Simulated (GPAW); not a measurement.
# AlPt (Pm-3m) in GPAW: a series of runs

One crystal, AlPt, is run at these levels: PBEsol; tasks: relaxation of cell and atoms.

Everything below comes from runs of GPAW 26.7.0. Logs are shortened: lines on timing, memory, paths and dates and some standing lists are left out, and cuts for length are marked. The log counts tension as positive stress, the text compression.

## Step 1: The structure

The structure is cubic, space group Pm-3m (No. 221). Conventional cell: a = 3.092 Å, b = 3.092 Å, c = 3.092 Å, α = 90.00°, β = 90.00°, γ = 90.00°. Around Pt (site symmetry m-3m) lie 8 Al at 2.68 Å. Al (site symmetry m-3m) is surrounded by 8 Pt at 2.68 Å.

Measurements of this composition are mostly on another form, of space group No. 198.

## Step 2: Relaxation of cell and atoms, PBEsol, target pressure 10 GPa, at which the enthalpy is minimised

The input, run.py:

```python
from ase import Atoms
from ase.filters import FrechetCellFilter
from ase.io import write
from ase.optimize import BFGS
from ase.units import GPa
from gpaw import GPAW, PW, setup_paths

setup_paths.insert(0, '.')

atoms = Atoms(['Pt', 'Al'],
              cell=[[3.091546, 0.0, 0.0],
                    [0.0, 3.091546, 0.0],
                    [0.0, 0.0, 3.091546]],
              scaled_positions=[[0.5, 0.5, 0.5],
                                [0.0, 0.0, 0.0]],
              pbc=True)

calc = GPAW(mode=PW(600),
            xc='PBEsol',
            kpts={'size': (9, 9, 9), 'gamma': True},
            occupations={'name': 'fermi-dirac', 'width': 0.05},
            nbands=20,
            convergence={'density': 1e-05, 'forces': 0.0001},
            maxiter=150,
            txt='gpaw.txt')
atoms.calc = calc
opt = BFGS(FrechetCellFilter(atoms, scalar_pressure=10 * GPa), trajectory='relax.traj', logfile='-')
done = opt.run(fmax=0.02, steps=60)
calc.write('gs.gpw')
write('result.traj', atoms)
print('Converged:', done)
print('Cell:', atoms.cell.cellpar().round(4))
print('Volume:', round(atoms.get_volume(), 4))
print(atoms.get_scaled_positions().round(5))
```

Potentials or basis: PAW data sets generated in the run's folder for this functional, pw.

On the command line:

```console
> gpaw-setup -f PBEsol Al Pt
> OMP_NUM_THREADS=1 python run.py
```

gpaw.txt:

```text
__  _  _
 | _ |_)|_||  |
 |__||  | ||/\| - 26.7.0

Input parameters:
  mode=PW(ecut=600.0),
  convergence={'density': 1e-05, 'forces': 0.0001},
  kpts=MonkhorstPack(size=(9, 9, 9), gamma=True),
  maxiter=150,
  nbands=20,
  occupations=Occupations(name='fermi-dirac', width=0.05),
  xc=XC(name='PBEsol')

Diagonalizing LCAO Hamiltonian
Converting LCAO to pw mode
   .-------.
  /|       |
 * |       |
 | |  Pt   |
 | .-------.
 |/       /
 Al------*

Atoms  # Å, Bohr magnetons
|   | symbol |        x |        y |        z |    initial magnetic moments |
|---|--------|----------|----------|----------|-----------------------------|
| 0 |     Pt | 1.545773 | 1.545773 | 1.545773 | ( 0.0000,  0.0000,  0.0000) |
| 1 |     Al | 0.000000 | 0.000000 | 0.000000 | ( 0.0000,  0.0000,  0.0000) |

Unit cell  # Å
| periodic |        x |        y |        z |  lengths |    angles |
|----------|----------|----------|----------|----------|-----------|
|      yes | 3.091546 | 0.000000 | 0.000000 | 3.091546 | 90.000000 |
|      yes | 0.000000 | 3.091546 | 0.000000 | 3.091546 | 90.000000 |
|      yes | 0.000000 | 0.000000 | 3.091546 | 3.091546 | 90.000000 |

Number of symmetries: 48
Symmetry operations  # r_c * U_cc + t_c -> r_c
|    | kind |            matrix            |
|----|------|------------------------------|
|  0 |  E   |  1, 0, 0,  0, 1, 0,  0, 0, 1 |
|  1 |  σ   |  1, 0, 0,  0, 1, 0,  0, 0,-1 |
|  2 |  σ   |  1, 0, 0,  0, 0, 1,  0, 1, 0 |
|  3 |  C4  |  1, 0, 0,  0, 0, 1,  0,-1, 0 |
|  4 |  C4  |  1, 0, 0,  0, 0,-1,  0, 1, 0 |
|  5 |  σ   |  1, 0, 0,  0, 0,-1,  0,-1, 0 |
|  6 |  σ   |  1, 0, 0,  0,-1, 0,  0, 0, 1 |
|  7 |  C2  |  1, 0, 0,  0,-1, 0,  0, 0,-1 |
|  8 |  σ   |  0, 1, 0,  1, 0, 0,  0, 0, 1 |
[... 229 lines left out ...]
No gap
No difference between direct/indirect transitions

Stress tensor  # eV/Ang^3
|        x |        y |        z |
|----------|----------|----------|
| 0.032476 | 0.000000 | 0.000000 |
| 0.000000 | 0.032476 | 0.000000 |
| 0.000000 | 0.000000 | 0.032476 |

Forces  # eV/Ang
|       x |       y |       z |
|---------|---------|---------|
| 0.00000 | 0.00000 | 0.00000 |  # Pt   0
| 0.00000 | 0.00000 | 0.00000 |  # Al   1

Interpolating wave functions to new cell

            Pt

       Al

Atoms  # Å, Bohr magnetons
|   | symbol |        x |        y |        z |    initial magnetic moments |
|---|--------|----------|----------|----------|-----------------------------|
| 0 |     Pt | 1.530371 | 1.530371 | 1.530371 | ( 0.0000,  0.0000,  0.0000) |
| 1 |     Al | 0.000000 | 0.000000 | 0.000000 | ( 0.0000,  0.0000,  0.0000) |

Unit cell  # Å
| periodic |         x |         y |        z |  lengths |    angles |
|----------|-----------|-----------|----------|----------|-----------|
|      yes |  3.060743 | -0.000000 | 0.000000 | 3.060743 | 90.000000 |
|      yes | -0.000000 |  3.060743 | 0.000000 | 3.060743 | 90.000000 |
|      yes |  0.000000 |  0.000000 | 3.060743 | 3.060743 | 90.000000 |

Number of symmetries: 48
Symmetry operations  # r_c * U_cc + t_c -> r_c
|    | kind |            matrix            |
|----|------|------------------------------|
|  0 |  E   |  1, 0, 0,  0, 1, 0,  0, 0, 1 |
|  1 |  σ   |  1, 0, 0,  0, 1, 0,  0, 0,-1 |
|  2 |  σ   |  1, 0, 0,  0, 0, 1,  0, 1, 0 |
|  3 |  C4  |  1, 0, 0,  0, 0, 1,  0,-1, 0 |
|  4 |  C4  |  1, 0, 0,  0, 0,-1,  0, 1, 0 |
|  5 |  σ   |  1, 0, 0,  0, 0,-1,  0,-1, 0 |
|  6 |  σ   |  1, 0, 0,  0,-1, 0,  0, 0, 1 |
|  7 |  C2  |  1, 0, 0,  0,-1, 0,  0, 0,-1 |
|  8 |  σ   |  0, 1, 0,  1, 0, 0,  0, 0, 1 |
[... 231 lines left out ...]
Stress tensor  # eV/Ang^3
|         x |         y |         z |
|-----------|-----------|-----------|
| -0.003009 | -0.000000 |  0.000000 |
| -0.000000 | -0.003009 |  0.000000 |
|  0.000000 |  0.000000 | -0.003009 |

Forces  # eV/Ang
|        x |       y |       z |
|----------|---------|---------|
|  0.00000 | 0.00000 | 0.00000 |  # Pt   0
| -0.00000 | 0.00000 | 0.00000 |  # Al   1

Interpolating wave functions to new cell

            Pt

       Al

Atoms  # Å, Bohr magnetons
|   | symbol |         x |        y |         z |    initial magnetic moments |
|---|--------|-----------|----------|-----------|-----------------------------|
| 0 |     Pt |  1.506834 | 1.506834 |  1.506834 | ( 0.0000,  0.0000,  0.0000) |
| 1 |     Al | -0.000000 | 0.000000 | -0.000000 | ( 0.0000,  0.0000,  0.0000) |

Unit cell  # Å
| periodic |        x |        y |        z |  lengths |    angles |
|----------|----------|----------|----------|----------|-----------|
|      yes | 3.013667 | 0.000000 | 0.000000 | 3.013667 | 90.000000 |
|      yes | 0.000000 | 3.013667 | 0.000000 | 3.013667 | 90.000000 |
|      yes | 0.000000 | 0.000000 | 3.013667 | 3.013667 | 90.000000 |

Number of symmetries: 48
Symmetry operations  # r_c * U_cc + t_c -> r_c
|    | kind |            matrix            |
|----|------|------------------------------|
|  0 |  E   |  1, 0, 0,  0, 1, 0,  0, 0, 1 |
|  1 |  σ   |  1, 0, 0,  0, 1, 0,  0, 0,-1 |
|  2 |  σ   |  1, 0, 0,  0, 0, 1,  0, 1, 0 |
|  3 |  C4  |  1, 0, 0,  0, 0, 1,  0,-1, 0 |
|  4 |  C4  |  1, 0, 0,  0, 0,-1,  0, 1, 0 |
|  5 |  σ   |  1, 0, 0,  0, 0,-1,  0,-1, 0 |
|  6 |  σ   |  1, 0, 0,  0,-1, 0,  0, 0, 1 |
|  7 |  C2  |  1, 0, 0,  0,-1, 0,  0, 0,-1 |
|  8 |  σ   |  0, 1, 0,  1, 0, 0,  0, 0, 1 |
[... 232 lines left out ...]
Stress tensor  # eV/Ang^3
|         x |         y |         z |
|-----------|-----------|-----------|
| -0.068754 |  0.000000 |  0.000000 |
|  0.000000 | -0.068754 |  0.000000 |
|  0.000000 |  0.000000 | -0.068754 |

Forces  # eV/Ang
|        x |        y |       z |
|----------|----------|---------|
|  0.00000 |  0.00000 | 0.00000 |  # Pt   0
| -0.00000 | -0.00000 | 0.00000 |  # Al   1

Interpolating wave functions to new cell

            Pt

       Al

Atoms  # Å, Bohr magnetons
|   | symbol |         x |        y |        z |    initial magnetic moments |
|---|--------|-----------|----------|----------|-----------------------------|
| 0 |     Pt |  1.508994 | 1.508994 | 1.508994 | ( 0.0000,  0.0000,  0.0000) |
| 1 |     Al | -0.000000 | 0.000000 | 0.000000 | ( 0.0000,  0.0000,  0.0000) |

Unit cell  # Å
| periodic |         x |         y |         z |  lengths |    angles |
|----------|-----------|-----------|-----------|----------|-----------|
|      yes |  3.017988 | -0.000000 | -0.000000 | 3.017988 | 90.000000 |
|      yes | -0.000000 |  3.017988 |  0.000000 | 3.017988 | 90.000000 |
|      yes |  0.000000 |  0.000000 |  3.017988 | 3.017988 | 90.000000 |

Number of symmetries: 48
Symmetry operations  # r_c * U_cc + t_c -> r_c
|    | kind |            matrix            |
|----|------|------------------------------|
|  0 |  E   |  1, 0, 0,  0, 1, 0,  0, 0, 1 |
|  1 |  σ   |  1, 0, 0,  0, 1, 0,  0, 0,-1 |
|  2 |  σ   |  1, 0, 0,  0, 0, 1,  0, 1, 0 |
|  3 |  C4  |  1, 0, 0,  0, 0, 1,  0,-1, 0 |
|  4 |  C4  |  1, 0, 0,  0, 0,-1,  0, 1, 0 |
|  5 |  σ   |  1, 0, 0,  0, 0,-1,  0,-1, 0 |
|  6 |  σ   |  1, 0, 0,  0,-1, 0,  0, 0, 1 |
|  7 |  C2  |  1, 0, 0,  0,-1, 0,  0, 0,-1 |
|  8 |  σ   |  0, 1, 0,  1, 0, 0,  0, 0, 1 |
[... 230 lines left out ...]
Stress tensor  # eV/Ang^3
|         x |         y |         z |
|-----------|-----------|-----------|
| -0.062081 | -0.000000 |  0.000000 |
| -0.000000 | -0.062081 |  0.000000 |
|  0.000000 |  0.000000 | -0.062081 |

Forces  # eV/Ang
|        x |        y |        z |
|----------|----------|----------|
|  0.00000 | -0.00000 | -0.00000 |  # Pt   0
| -0.00000 | -0.00000 |  0.00000 |  # Al   1

# Writing to gs.gpw (mode='')
```

Run time: 30 s. Hardware: 1 thread of Intel Xeon 6975P-C (Granite Rapids), shared host; peak memory 0.19 GiB.

Results:

```
Free energy                                            : -13.1805 eV
Relaxed volume                                         : 13.74 Å³/atom
Relaxed cell                                           : a = 3.018 Å, b = 3.018 Å, c = 3.018 Å, α = 90.00°, β = 90.00°, γ = 90.00°
Space group after relaxing (to 0.05 Å)                 : Pm-3m (No. 221)
Energy change on relaxing (the enthalpy is what falls) : +12.0 meV/atom
Ionic steps                                            : 4
Pressure after relaxing                                : 9.9 GPa
Band gap on the k mesh                                 : none (metal or under the smearing width)
```

The path:
| step | energy change (eV) | largest force (eV/Å) | pressure (GPa) | volume (Å³) |
| --- | --- | --- | --- | --- |
| 1 | 0.0000 | 0.0000 | -5.20 | 29.55 |
| 2 | -0.0133 | 0.0000 | 0.48 | 28.67 |
| 3 | 0.0318 | 0.0000 | 11.02 | 27.37 |
| 4 | 0.0241 | 0.0000 | 9.95 | 27.49 |

Final structure:
```xyz
2
Lattice="3.0180 0.0000 0.0000 0.0000 3.0180 0.0000 0.0000 0.0000 3.0180" Properties=species:S:1:pos:R:3 pbc="T T T"
Pt    1.5090    1.5090    1.5090
Al    0.0000    0.0000    0.0000
```

Levels at points of the mesh, in eV from the Fermi level:
```csv
k point,band 5,band 6,band 7,band 8,band 9,band 10,band 11,band 12,band 13,band 14
"(0.00, 0.00, 0.00)",-6.14,-6.14,-2.81,-2.81,-2.81,4.02,4.02,4.02,9.27,9.27
```

Caveat: the real-space grid changes only in steps as the cell moves. Spin-orbit coupling is left out, which matters for the levels of Pt.

## Step 3: Relaxation of cell and atoms, PBEsol, target pressure 20 GPa, at which the enthalpy is minimised

run.py, as its differences from that of step 2:

```diff
@@ -26,3 +26,3 @@
 atoms.calc = calc
-opt = BFGS(FrechetCellFilter(atoms, scalar_pressure=10 * GPa), trajectory='relax.traj', logfile='-')
+opt = BFGS(FrechetCellFilter(atoms, scalar_pressure=20 * GPa), trajectory='relax.traj', logfile='-')
 done = opt.run(fmax=0.02, steps=60)
```

Potentials or basis: PAW data sets generated in the run's folder for this functional, pw.

On the command line:

```console
> gpaw-setup -f PBEsol Al Pt
> OMP_NUM_THREADS=1 python run.py
```

gpaw.txt:

```text
__  _  _
 | _ |_)|_||  |
 |__||  | ||/\| - 26.7.0

Input parameters:
  mode=PW(ecut=600.0),
  convergence={'density': 1e-05, 'forces': 0.0001},
  kpts=MonkhorstPack(size=(9, 9, 9), gamma=True),
  maxiter=150,
  nbands=20,
  occupations=Occupations(name='fermi-dirac', width=0.05),
  xc=XC(name='PBEsol')

Diagonalizing LCAO Hamiltonian
Converting LCAO to pw mode
   .-------.
  /|       |
 * |       |
 | |  Pt   |
 | .-------.
 |/       /
 Al------*

Atoms  # Å, Bohr magnetons
|   | symbol |        x |        y |        z |    initial magnetic moments |
|---|--------|----------|----------|----------|-----------------------------|
| 0 |     Pt | 1.545773 | 1.545773 | 1.545773 | ( 0.0000,  0.0000,  0.0000) |
| 1 |     Al | 0.000000 | 0.000000 | 0.000000 | ( 0.0000,  0.0000,  0.0000) |

Unit cell  # Å
| periodic |        x |        y |        z |  lengths |    angles |
|----------|----------|----------|----------|----------|-----------|
|      yes | 3.091546 | 0.000000 | 0.000000 | 3.091546 | 90.000000 |
|      yes | 0.000000 | 3.091546 | 0.000000 | 3.091546 | 90.000000 |
|      yes | 0.000000 | 0.000000 | 3.091546 | 3.091546 | 90.000000 |

Number of symmetries: 48
Symmetry operations  # r_c * U_cc + t_c -> r_c
|    | kind |            matrix            |
|----|------|------------------------------|
|  0 |  E   |  1, 0, 0,  0, 1, 0,  0, 0, 1 |
|  1 |  σ   |  1, 0, 0,  0, 1, 0,  0, 0,-1 |
|  2 |  σ   |  1, 0, 0,  0, 0, 1,  0, 1, 0 |
|  3 |  C4  |  1, 0, 0,  0, 0, 1,  0,-1, 0 |
|  4 |  C4  |  1, 0, 0,  0, 0,-1,  0, 1, 0 |
|  5 |  σ   |  1, 0, 0,  0, 0,-1,  0,-1, 0 |
|  6 |  σ   |  1, 0, 0,  0,-1, 0,  0, 0, 1 |
|  7 |  C2  |  1, 0, 0,  0,-1, 0,  0, 0,-1 |
|  8 |  σ   |  0, 1, 0,  1, 0, 0,  0, 0, 1 |
[... 229 lines left out ...]
No gap
No difference between direct/indirect transitions

Stress tensor  # eV/Ang^3
|         x |         y |        z |
|-----------|-----------|----------|
|  0.032476 | -0.000000 | 0.000000 |
| -0.000000 |  0.032476 | 0.000000 |
|  0.000000 |  0.000000 | 0.032476 |

Forces  # eV/Ang
|       x |       y |       z |
|---------|---------|---------|
[... 277 lines left out ...]
| -0.00000 | -0.00000 | -0.00000 |  # Pt   0
|  0.00000 |  0.00000 |  0.00000 |  # Al   1

Interpolating wave functions to new cell

           Pt

       Al

Atoms  # Å, Bohr magnetons
|   | symbol |         x |         y |         z |    initial magnetic moments |
|---|--------|-----------|-----------|-----------|-----------------------------|
| 0 |     Pt |  1.486139 |  1.486139 |  1.486139 | ( 0.0000,  0.0000,  0.0000) |
| 1 |     Al | -0.000000 | -0.000000 | -0.000000 | ( 0.0000,  0.0000,  0.0000) |

Unit cell  # Å
| periodic |         x |        y |        z |  lengths |    angles |
|----------|-----------|----------|----------|----------|-----------|
|      yes |  2.972277 | 0.000000 | 0.000000 | 2.972277 | 90.000000 |
|      yes | -0.000000 | 2.972277 | 0.000000 | 2.972277 | 90.000000 |
|      yes | -0.000000 | 0.000000 | 2.972277 | 2.972277 | 90.000000 |

Number of symmetries: 48
Symmetry operations  # r_c * U_cc + t_c -> r_c
|    | kind |            matrix            |
|----|------|------------------------------|
|  0 |  E   |  1, 0, 0,  0, 1, 0,  0, 0, 1 |
|  1 |  σ   |  1, 0, 0,  0, 1, 0,  0, 0,-1 |
|  2 |  σ   |  1, 0, 0,  0, 0, 1,  0, 1, 0 |
|  3 |  C4  |  1, 0, 0,  0, 0, 1,  0,-1, 0 |
|  4 |  C4  |  1, 0, 0,  0, 0,-1,  0, 1, 0 |
|  5 |  σ   |  1, 0, 0,  0, 0,-1,  0,-1, 0 |
|  6 |  σ   |  1, 0, 0,  0,-1, 0,  0, 0, 1 |
|  7 |  C2  |  1, 0, 0,  0,-1, 0,  0, 0,-1 |
|  8 |  σ   |  0, 1, 0,  1, 0, 0,  0, 0, 1 |
[... 232 lines left out ...]
Stress tensor  # eV/Ang^3
|         x |         y |         z |
|-----------|-----------|-----------|
| -0.140020 | -0.000000 |  0.000000 |
| -0.000000 | -0.140020 |  0.000000 |
|  0.000000 |  0.000000 | -0.140020 |

Forces  # eV/Ang
|       x |        y |       z |
|---------|----------|---------|
| 0.00000 | -0.00000 | 0.00000 |  # Pt   0
| 0.00000 |  0.00000 | 0.00000 |  # Al   1

Interpolating wave functions to new cell

           Pt

       Al

Atoms  # Å, Bohr magnetons
|   | symbol |         x |         y |         z |    initial magnetic moments |
|---|--------|-----------|-----------|-----------|-----------------------------|
| 0 |     Pt |  1.490514 |  1.490514 |  1.490514 | ( 0.0000,  0.0000,  0.0000) |
| 1 |     Al | -0.000000 | -0.000000 | -0.000000 | ( 0.0000,  0.0000,  0.0000) |

Unit cell  # Å
| periodic |         x |        y |         z |  lengths |    angles |
|----------|-----------|----------|-----------|----------|-----------|
|      yes |  2.981028 | 0.000000 | -0.000000 | 2.981028 | 90.000000 |
|      yes | -0.000000 | 2.981028 |  0.000000 | 2.981028 | 90.000000 |
|      yes | -0.000000 | 0.000000 |  2.981028 | 2.981028 | 90.000000 |

Number of symmetries: 48
Symmetry operations  # r_c * U_cc + t_c -> r_c
|    | kind |            matrix            |
|----|------|------------------------------|
|  0 |  E   |  1, 0, 0,  0, 1, 0,  0, 0, 1 |
|  1 |  σ   |  1, 0, 0,  0, 1, 0,  0, 0,-1 |
|  2 |  σ   |  1, 0, 0,  0, 0, 1,  0, 1, 0 |
|  3 |  C4  |  1, 0, 0,  0, 0, 1,  0,-1, 0 |
|  4 |  C4  |  1, 0, 0,  0, 0,-1,  0, 1, 0 |
|  5 |  σ   |  1, 0, 0,  0, 0,-1,  0,-1, 0 |
|  6 |  σ   |  1, 0, 0,  0,-1, 0,  0, 0, 1 |
|  7 |  C2  |  1, 0, 0,  0,-1, 0,  0, 0,-1 |
|  8 |  σ   |  0, 1, 0,  1, 0, 0,  0, 0, 1 |
[... 230 lines left out ...]
Stress tensor  # eV/Ang^3
|         x |         y |         z |
|-----------|-----------|-----------|
| -0.123790 | -0.000000 |  0.000000 |
| -0.000000 | -0.123790 |  0.000000 |
|  0.000000 |  0.000000 | -0.123790 |

Forces  # eV/Ang
|        x |        y |       z |
|----------|----------|---------|
| -0.00000 | -0.00000 | 0.00000 |  # Pt   0
|  0.00000 |  0.00000 | 0.00000 |  # Al   1

# Writing to gs.gpw (mode='')
```

It took 34 s on 1 thread of Intel Xeon 6975P-C (Granite Rapids), shared host; peak memory 0.18 GiB.

Results:

```
Free energy                                            : -13.0886 eV
Relaxed volume                                         : 13.25 Å³/atom
Relaxed cell                                           : a = 2.981 Å, b = 2.981 Å, c = 2.981 Å, α = 90.00°, β = 90.00°, γ = 90.00°
Space group after relaxing (to 0.05 Å)                 : Pm-3m (No. 221)
Energy change on relaxing (the enthalpy is what falls) : +57.9 meV/atom
Ionic steps                                            : 4
Pressure after relaxing                                : 19.8 GPa
Band gap on the k mesh                                 : none (metal or under the smearing width)
```

Step by step:
| step | energy change (eV) | largest force (eV/Å) | pressure (GPa) | volume (Å³) |
| --- | --- | --- | --- | --- |
| 1 | 0.0000 | 0.0000 | -5.20 | 29.55 |
| 2 | -0.0043 | 0.0000 | 4.69 | 28.11 |
| 3 | 0.1466 | 0.0000 | 22.43 | 26.26 |
| 4 | 0.1159 | 0.0000 | 19.83 | 26.49 |

Final structure:
```
Pt Al
1.0
     2.98103    0.00000    0.00000
     0.00000    2.98103    0.00000
     0.00000    0.00000    2.98103
Pt Al
1 1
Cartesian
  1.4905 1.4905 1.4905
  0.0000 0.0000 0.0000
```

Levels at points of the mesh, in eV from the Fermi level:
```tsv
k point	band 5	band 6	band 7	band 8	band 9	band 10	band 11	band 12	band 13	band 14
(0.00, 0.00, 0.00)	-6.48	-6.48	-2.94	-2.94	-2.94	4.07	4.07	4.07	9.37	9.37
```

Caveat: the real-space grid changes only in steps as the cell moves.

(Continued in part 2 of 2.)
